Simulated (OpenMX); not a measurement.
# YN (F-43m) in OpenMX: a series of runs

The runs below take YN through single point, with PBE, PBE+D3, PBE+D3(BJ), PBE+D4.

Program: OpenMX 3.8.5. These are calculated values, not measurements. Logs are shortened: lines on timing, memory, paths and dates and some standing lists are left out, and cuts for length are marked.

### Step 1. The structure

It takes space group F-43m (No. 216, cubic). Conventional cell: a = 5.296 Å, b = 5.296 Å, c = 5.296 Å, α = 90.00°, β = 90.00°, γ = 90.00°. Y (site symmetry -43m) is surrounded by 4 N at 2.29 Å. N (site symmetry -43m) has 4 Y at 2.29 Å as nearest neighbours.

The cell comes from a database or a generator and needn't be the stable form of this composition.

### Step 2. Single point, PBE

Input file run.py:

```python
from ase.io import read
from ase.calculators.openmx import OpenMX

atoms = read('YN.cif')

def calculator():
    omx = OpenMX(
        label='YN',
        command='openmx',
        nohup=True,
        xc='GGA-PBE',
        kpts=(7, 7, 7),
        system_currentdirectory='./',
        data_path='./DFT_DATA13',
        level_of_fileout=0,
        definition_of_atomic_species=[['Y', 'Y8.0-s3p2d2', 'Y_PBE13'], ['N', 'N6.0-s2p2d1', 'N_PBE13']],
        atoms_speciesandcoordinates_unit='Ang',
        atoms_speciesandcoordinates=[['1', 'Y', '0', '0', '0', 5.5, 5.5], ['2', 'N', '0', '0', '0', 2.5, 2.5]],
        scf_spinpolarization='off',
        scf_electronictemperature=580.226,
        scf_energycutoff=400.0,
        scf_maxiter=100,
        scf_eigenvaluesolver='band',
        scf_mixing_type='rmm-diisk',
        scf_init_mixing_weight=0.05,
        scf_min_mixing_weight=0.001,
        scf_max_mixing_weight=0.3,
        scf_mixing_history=25,
        scf_mixing_startpulay=8,
        scf_criterion=1e-08,
    )
    return omx

atoms.calc = calculator()
print('stress_eV_A3', atoms.get_stress().round(8).tolist())
print('forces_eV_A', atoms.get_forces().round(6).tolist())
print('energy_eV', round(atoms.get_potential_energy(), 6))
```

Input file YN.cif:

```cif
data_YN
_cell_length_a 3.74482761
_cell_length_b 3.74482761
_cell_length_c 3.74482761
_cell_angle_alpha 60.00000000
_cell_angle_beta 60.00000000
_cell_angle_gamma 60.00000000
_space_group_name_H-M_alt 'P1'
_space_group_name_Hall 'P 1'
_space_group_IT_number 1
loop_
_space_group_symop_operation_xyz
'x,y,z'
loop_
_atom_site_label
_atom_site_type_symbol
_atom_site_symmetry_multiplicity
_atom_site_Wyckoff_symbol
_atom_site_fract_x
_atom_site_fract_y
_atom_site_fract_z
_atom_site_occupancy
Y1 Y 1 a 0.0000000000 0.0000000000 0.0000000000 1
N1 N 1 a 0.2500000000 0.2500000000 0.2500000000 1
```

Potentials or basis: OpenMX 2013 PBE set, Y8.0-s3p2d2, N6.0-s2p2d1, grid cutoff 400 Ry.

Started as:

```
$ python run.py > run.log
```

What it wrote:

```text
Required cutoff energy (Ryd) for 3D-grids = 400.0000
      Used cutoff energy (Ryd) for 3D-grids = 383.1199, 383.1199, 383.1199
  Num. of grids of a-, b-, and c-axes = 36, 36, 36

  Num.Grid1.    36
  Num.Grid2.    36
  Num.Grid3.    36

  Cell_Volume =    250.597653337026 (Bohr^3)
  GridVol     =      0.005371177412 (Bohr^3)
  Cell vectors (bohr) of the grid cell (gtv)
    gtv_a =  0.196574946038,  0.000000000000,  0.000000000000
    gtv_b =  0.098287473019,  0.170238897016,  0.000000000000
    gtv_c =  0.098287473019,  0.056746299005,  0.160502771336
    |gtv_a| =  0.196574946038
    |gtv_b| =  0.196574946038
    |gtv_c| =  0.196574946038

***********************************************************

***********************************************************
                  SCF history at MD= 1
***********************************************************

   SCF=   1  NormRD=  1.000000000000  Uele= -13.668126092118
   SCF=   2  NormRD=  2.245707950097  Uele= -13.549594644306
   SCF=   3  NormRD=  2.182385843714  Uele= -13.534695699146
   SCF=   4  NormRD=  1.080231695112  Uele= -13.286947275581
   SCF=   5  NormRD=  0.521641078783  Uele= -13.124247611362
   SCF=   6  NormRD=  0.405555373463  Uele= -13.039132601666
   SCF=   7  NormRD=  0.282818615557  Uele= -12.998705037453
   SCF=   8  NormRD=  0.195490405429  Uele= -12.971837609107
   SCF=   9  NormRD=  0.007897862656  Uele= -12.910586336660
   SCF=  10  NormRD=  0.008719418256  Uele= -12.909965962534
   SCF=  11  NormRD=  0.001633096217  Uele= -12.908404662617
   SCF=  12  NormRD=  0.000420300014  Uele= -12.908949853791
   SCF=  13  NormRD=  0.000008777326  Uele= -12.909122597607
   SCF=  14  NormRD=  0.000001171164  Uele= -12.909119258245
   SCF=  15  NormRD=  0.000000571824  Uele= -12.909119071505
   SCF=  16  NormRD=  0.000000198003  Uele= -12.909118898663
   SCF=  17  NormRD=  0.000000040672  Uele= -12.909118827581
   SCF=  18  NormRD=  0.000000005512  Uele= -12.909118811550
   SCF=  19  NormRD=  0.000000000198  Uele= -12.909118808908

***********************************************************
        Total energy (Hartree) at MD = 1
***********************************************************

  Uele.        -12.909118808908

  Ukin.         18.594839481670
  UH0.        -724.675107163021
  UH1.           0.055595839522
  Una.         -22.957302515485
  Unl.           1.028684850296
  Uxc0.         -4.638959175165
  Uxc1.         -4.638959175165
  Ucore.       687.575438191104
  Uhub.          0.000000000000
  Ucs.           0.000000000000
  Uzs.           0.000000000000
  Uzo.           0.000000000000
  Uef.           0.000000000000
  UvdW           0.000000000000
  Utot.        -49.655769666244

  Note:
[... 19 lines left out ...]
  (see also PRB 72, 045121(2005) for the energy contributions)

  Chemical potential (Hartree)      -0.230083465576

***********************************************************
           Eigenvalues (Hartree) of SCF KS-eq.
***********************************************************

   Chemical Potential (Hatree) =  -0.23008346557617
   Number of States            =  15.99999999999991
   Eigenvalues
              Up-spin           Down-spin

   kloop=0
   k1=  -0.42857 k2=  -0.42857 k3=  -0.42857

    1   -1.75261153875767  -1.75261153875767
    2   -1.04029237052162  -1.04029237052162
    3   -1.02119445491790  -1.02119445491790
    4   -1.02119442400320  -1.02119442400320
    5   -0.68011190686670  -0.68011190686670
    6   -0.33059706892806  -0.33059706892806
    7   -0.30893345842832  -0.30893345842832
    8   -0.30893342916202  -0.30893342916202
    9   -0.10204360091487  -0.10204360091487
   10   -0.06709217445601  -0.06709217445601
   11   -0.06709148247124  -0.06709148247124
   12    0.02849567052357   0.02849567052357
   13    0.02849620188740   0.02849620188740
   14    0.03867087808365   0.03867087808365
   [... 18 higher levels ...]

   kloop=1
   k1=  -0.42857 k2=  -0.42857 k3=  -0.28571

    1   -1.75255979618091  -1.75255979618091
    2   -1.03814515853084  -1.03814515853084
    3   -1.02314616774065  -1.02314616774065
    4   -1.02217799368076  -1.02217799368076
    5   -0.67900718294271  -0.67900718294271
    6   -0.33814662275006  -0.33814662275006
    7   -0.30798610952997  -0.30798610952997
    8   -0.30216793892151  -0.30216793892151
    9   -0.12731042078697  -0.12731042078697
   10   -0.08722264920018  -0.08722264920018
   11   -0.05273808738750  -0.05273808738750
   12    0.02636504762666   0.02636504762666
   13    0.04185714635370   0.04185714635370
   14    0.06327682880730   0.06327682880730
   [... 18 higher levels ...]

   [... 169 further k-points ...]

   kloop=171
   k1=   0.00000 k2=  -0.00000 k3=   0.00000

    1   -1.75422271952478  -1.75422271952478
    2   -1.01894051207607  -1.01894051207607
    3   -1.01888344423365  -1.01888344423365
    4   -1.01888342020155  -1.01888342020155
    5   -0.70522543836357  -0.70522543836357
    6   -0.32693313445191  -0.32693313445191
    7   -0.32669404657100  -0.32669404657100
    8   -0.32669403386907  -0.32669403386907
    9   -0.17303173437698  -0.17303173437698
   10   -0.07349646362973  -0.07349646362973
   11   -0.07349645973489  -0.07349645973489
   12    0.05961307502252   0.05961307502252
   13    0.06004375192868   0.06004375192868
   14    0.06004376224026   0.06004376224026
   [... 18 higher levels ...]

***********************************************************
                   Mulliken populations
***********************************************************

  Total spin moment (muB)   0.000000000

                    Up spin      Down spin     Sum           Diff
      1    Y      4.921580889  4.921580889   9.843161777   0.000000000
      2    N      3.078419111  3.078419111   6.156838223   0.000000000

 Sum of MulP: up   =     8.00000 down          =     8.00000
              total=    16.00000 ideal(neutral)=    16.00000

  Decomposed Mulliken populations

    1    Y          Up spin      Down spin     Sum           Diff
            multiple
  s           0    1.000108354  1.000108354   2.000216708   0.000000000
   sum over m      1.000108354  1.000108354   2.000216708   0.000000000
  s           1    0.139924082  0.139924082   0.279848164   0.000000000
   sum over m      0.139924082  0.139924082   0.279848164   0.000000000
  s           2    0.001222966  0.001222966   0.002445931   0.000000000
   sum over m      0.001222966  0.001222966   0.002445931   0.000000000
   sum over m+mul  1.141255401  1.141255401   2.282510803   0.000000000
  px          0    0.998168116  0.998168116   1.996336231   0.000000000
  py          0    0.998219738  0.998219738   1.996439476   0.000000000
  pz          0    0.998232698  0.998232698   1.996465396   0.000000000
   sum over m      2.994620552  2.994620552   5.989241104   0.000000000
  px          1    0.032757303  0.032757303   0.065514606   0.000000000
  py          1    0.032754609  0.032754609   0.065509218   0.000000000
  pz          1    0.032753540  0.032753540   0.065507080   0.000000000
   sum over m      0.098265452  0.098265452   0.196530905   0.000000000
   sum over m+mul  3.092886004  3.092886004   6.185772008   0.000000000
  d3z^2-r^2   0    0.158435739  0.158435739   0.316871478   0.000000000
  dx^2-y^2    0    0.142967874  0.142967874   0.285935747   0.000000000
  dxy         0    0.143196158  0.143196158   0.286392316   0.000000000
  dxz         0    0.127833120  0.127833120   0.255666239   0.000000000
  dyz         0    0.127962948  0.127962948   0.255925896   0.000000000
   sum over m      0.700395838  0.700395838   1.400791676   0.000000000
  d3z^2-r^2   1   -0.000485005 -0.000485005  -0.000970011   0.000000000
  dx^2-y^2    1   -0.002253284 -0.002253284  -0.004506567   0.000000000
  dxy         1   -0.002255838 -0.002255838  -0.004511676   0.000000000
  dxz         1   -0.003993213 -0.003993213  -0.007986426   0.000000000
  dyz         1   -0.003969015 -0.003969015  -0.007938029   0.000000000
   sum over m     -0.012956355 -0.012956355  -0.025912710   0.000000000
   sum over m+mul  0.687439483  0.687439483   1.374878966   0.000000000

    2    N          Up spin      Down spin     Sum           Diff
            multiple
  s           0    0.909681098  0.909681098   1.819362196   0.000000000
   sum over m      0.909681098  0.909681098   1.819362196   0.000000000
  s           1    0.003523487  0.003523487   0.007046975   0.000000000
   sum over m      0.003523487  0.003523487   0.007046975   0.000000000
   sum over m+mul  0.913204585  0.913204585   1.826409170   0.000000000
  px          0    0.711201773  0.711201773   1.422403546   0.000000000
  py          0    0.711051135  0.711051135   1.422102270   0.000000000
  pz          0    0.711013686  0.711013686   1.422027372   0.000000000
   sum over m      2.133266594  2.133266594   4.266533188   0.000000000
  px          1    0.008174235  0.008174235   0.016348469   0.000000000
  py          1    0.008159177  0.008159177   0.016318354   0.000000000
  pz          1    0.008155376  0.008155376   0.016310752   0.000000000
   sum over m      0.024488787  0.024488787   0.048977575   0.000000000
   sum over m+mul  2.157755382  2.157755382   4.315510763   0.000000000
  d3z^2-r^2   0    0.002024833  0.002024833   0.004049665   0.000000000
  dx^2-y^2    0    0.001580835  0.001580835   0.003161670   0.000000000
  dxy         0    0.001582441  0.001582441   0.003164882   0.000000000
  dxz         0    0.001136237  0.001136237   0.002272475   0.000000000
  dyz         0    0.001134799  0.001134799   0.002269597   0.000000000
   sum over m      0.007459145  0.007459145   0.014918289   0.000000000
   sum over m+mul  0.007459145  0.007459145   0.014918289   0.000000000

***********************************************************
       xyz-coordinates (Ang) and forces (Hartree/Bohr)
***********************************************************

<coordinates.forces
  2
    1     Y     0.00000   0.00000   0.00000  -0.000319590465 -0.000246184424 -0.000340718472
    2     N     1.87241   1.08104   0.76441   0.000319575122  0.000246175399  0.000340711745
coordinates.forces>

***********************************************************
       Fractional coordinates of the final structure
***********************************************************

     1      Y     0.00000000000000   0.00000000000000   0.00000000000000
     2      N     0.25000000000000   0.25000000000000   0.25000000000000
```

Run time: 60 s. Hardware: 1 thread of Arm Neoverse V2, shared host; peak memory 0.62 GiB.

Results:

* Free energy: -1351.2023 eV
* Pressure: -0.3 GPa
* Band gap on the k mesh: 2.27 eV, indirect (least direct gap 2.28 eV)
* Mulliken charges: Y +1.16; N -1.16 e

Caveat: Mulliken charges move with the basis; an odd mesh through Γ misses points on the zone boundary, where band edges often lie; the basis of atomic orbitals isn't converged, which shifts pressures, moduli and gaps.

### Step 3. Single point, PBE+D3

run.py: that of step 2 with these lines changed.

```diff
@@ -2,2 +2,4 @@
 from ase.calculators.openmx import OpenMX
+from ase.calculators.mixing import SumCalculator
+from dftd3.ase import DFTD3
 
@@ -31,3 +33,3 @@
     )
-    return omx
+    return SumCalculator([omx, DFTD3(method='pbe', damping='d3zero')])
 
@@ -37 +39,2 @@
 print('energy_eV', round(atoms.get_potential_energy(), 6))
+print('dispersion_eV', round(atoms.calc.mixer.calcs[1].get_potential_energy(atoms), 6))
```

YN.cif is that of step 2.

Potentials or basis: OpenMX 2013 PBE set, Y8.0-s3p2d2, N6.0-s2p2d1, grid cutoff 400 Ry.

Started as:

```
$ python run.py > run.log
```

What it wrote:

```text
Required cutoff energy (Ryd) for 3D-grids = 400.0000
      Used cutoff energy (Ryd) for 3D-grids = 383.1199, 383.1199, 383.1199
  Num. of grids of a-, b-, and c-axes = 36, 36, 36

  Num.Grid1.    36
  Num.Grid2.    36
  Num.Grid3.    36

  Cell_Volume =    250.597653337026 (Bohr^3)
  GridVol     =      0.005371177412 (Bohr^3)
  Cell vectors (bohr) of the grid cell (gtv)
    gtv_a =  0.196574946038,  0.000000000000,  0.000000000000
    gtv_b =  0.098287473019,  0.170238897016,  0.000000000000
    gtv_c =  0.098287473019,  0.056746299005,  0.160502771336
    |gtv_a| =  0.196574946038
    |gtv_b| =  0.196574946038
    |gtv_c| =  0.196574946038

[... 192 lines left out ...]
   sum over m      0.003523487  0.003523487   0.007046975   0.000000000
   sum over m+mul  0.913204585  0.913204585   1.826409170   0.000000000
  px          0    0.711201773  0.711201773   1.422403546   0.000000000
  py          0    0.711051135  0.711051135   1.422102270   0.000000000
  pz          0    0.711013686  0.711013686   1.422027372   0.000000000
   sum over m      2.133266594  2.133266594   4.266533188   0.000000000
  px          1    0.008174235  0.008174235   0.016348469   0.000000000
  py          1    0.008159177  0.008159177   0.016318354   0.000000000
  pz          1    0.008155376  0.008155376   0.016310752   0.000000000
   sum over m      0.024488787  0.024488787   0.048977575   0.000000000
   sum over m+mul  2.157755382  2.157755382   4.315510763   0.000000000
  d3z^2-r^2   0    0.002024833  0.002024833   0.004049665   0.000000000
  dx^2-y^2    0    0.001580835  0.001580835   0.003161670   0.000000000
  dxy         0    0.001582441  0.001582441   0.003164882   0.000000000
  dxz         0    0.001136237  0.001136237   0.002272475   0.000000000
  dyz         0    0.001134799  0.001134799   0.002269597   0.000000000
   sum over m      0.007459145  0.007459145   0.014918289   0.000000000
   sum over m+mul  0.007459145  0.007459145   0.014918289   0.000000000

***********************************************************
       xyz-coordinates (Ang) and forces (Hartree/Bohr)
***********************************************************

<coordinates.forces
  2
    1     Y     0.00000   0.00000   0.00000  -0.000319590465 -0.000246184424 -0.000340718472
    2     N     1.87241   1.08104   0.76441   0.000319575122  0.000246175399  0.000340711745
coordinates.forces>

***********************************************************
       Fractional coordinates of the final structure
***********************************************************

     1      Y     0.00000000000000   0.00000000000000   0.00000000000000
     2      N     0.25000000000000   0.25000000000000   0.25000000000000
```

run.log:

```text
stress_eV_A3 [0.01455977, 0.01305399, 0.01303195, -0.00078043, 0.00017629, 0.00026627]
forces_eV_A [[-0.016434, -0.012659, -0.01752], [0.016433, 0.012659, 0.01752]]
energy_eV -1351.570181
dispersion_eV -0.367865
```

Run time: 60 s. Hardware: 1 thread of Arm Neoverse V2, shared host; peak memory 0.62 GiB.

What came out:

- Free energy: -1351.5702 eV
- Pressure: -2.2 GPa
- Band gap on the k mesh: 2.27 eV, indirect (least direct gap 2.28 eV)
- Mulliken charges: Y +1.16; N -1.16 e
- Dispersion energy per atom: -0.184 eV

Caveat: Mulliken charges move with the basis; an odd mesh through Γ misses points on the zone boundary, where band edges often lie; the basis of atomic orbitals isn't converged, which shifts pressures, moduli and gaps. Expect the measured gap to be larger: semilocal functionals such as PBE lack the derivative discontinuity.

### Step 4. Single point, PBE+D3(BJ)

run.py: that of step 3 with these lines changed.

```diff
@@ -33,3 +33,3 @@
     )
-    return SumCalculator([omx, DFTD3(method='pbe', damping='d3zero')])
+    return SumCalculator([omx, DFTD3(method='pbe', damping='d3bj')])
```

YN.cif is that of step 3.

Started as:

```
$ python run.py > run.log
```

Wall time 59 s (1 thread of Arm Neoverse V2, shared host); peak memory 0.62 GiB.

It converged, with:

- Free energy: -1351.7076 eV
- Pressure: -2.6 GPa
- Band gap on the k mesh: 2.27 eV, indirect (least direct gap 2.28 eV)
- Mulliken charges: Y +1.16; N -1.16 e
- Dispersion energy per atom: -0.253 eV

Levels at points of the mesh, in eV from the valence-band top:
| k point | band 6 | band 7 | band 8 | band 9 | band 10 | band 11 |
| --- | --- | --- | --- | --- | --- | --- |
| (0.00, 0.00, 0.00) | -1.47 | -1.46 | -1.46 | 2.72 | 5.43 | 5.43 |

Caveat: Mulliken charges move with the basis; an odd mesh through Γ misses points on the zone boundary, where band edges often lie; the basis of atomic orbitals isn't converged, which shifts pressures, moduli and gaps.

(Continued in part 2 of 2.)
